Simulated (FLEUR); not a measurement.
# MoPt2: equation of state with LDA

Crystal: MoPt2.

```
Pt Mo
1.0
    -1.37400    1.95750    4.11900
     1.37400   -1.95750    4.11900
     1.37400    1.95750   -4.11900
Pt Mo
2 1
Direct
  0.35300 0.35300 0.00000
  0.64700 0.64700 0.00000
  0.00000 0.00000 0.00000
```

```json
{
 "Program": "FLEUR MaX-R8.1 (later development tree)",
 "Task": "equation of state",
 "Functional": "LDA",
 "Potentials or basis": "all-electron",
 "Basis": "FLAPW",
 "Kmax": "4.76 1/bohr",
 "k mesh": "12 × 12 × 12",
 "Occupations": "fermi-dirac, width 0.05 eV",
 "Spin": "no spin polarisation",
 "Gmax": "14.7 1/bohr",
 "Muffin-tin radii": "Pt 2.06, Mo 2.33 bohr",
 "lmax": "Pt 8, Mo 10",
 "lnonsphr": "Pt 8, Mo 10",
 "Local orbitals a species": "Pt 5, Mo 5"
}
```

| Item | Value |
| --- | --- |
| Equilibrium volume | 15.05 Å³/atom |
| Bulk modulus at fixed shape and positions | 305 GPa |
| Pressure derivative of the bulk modulus | 4.9 (rough: it moves with the points fitted) |

Energy against volume, from the lowest point:
| volume (Å³/atom) | energy (meV/atom) |
| --- | --- |
| 13.885 | 95.33 |
| 14.180 | 48.55 |
| 14.771 | 0.00 |
| 15.362 | 0.99 |
| 15.658 | 16.75 |

Caveat: the cell was scaled at fixed shape and fractional positions, which overstates the stiffness of a crystal with free parameters, most of all of layers and chains. Spin-orbit coupling is left out, which matters for the levels of Pt.
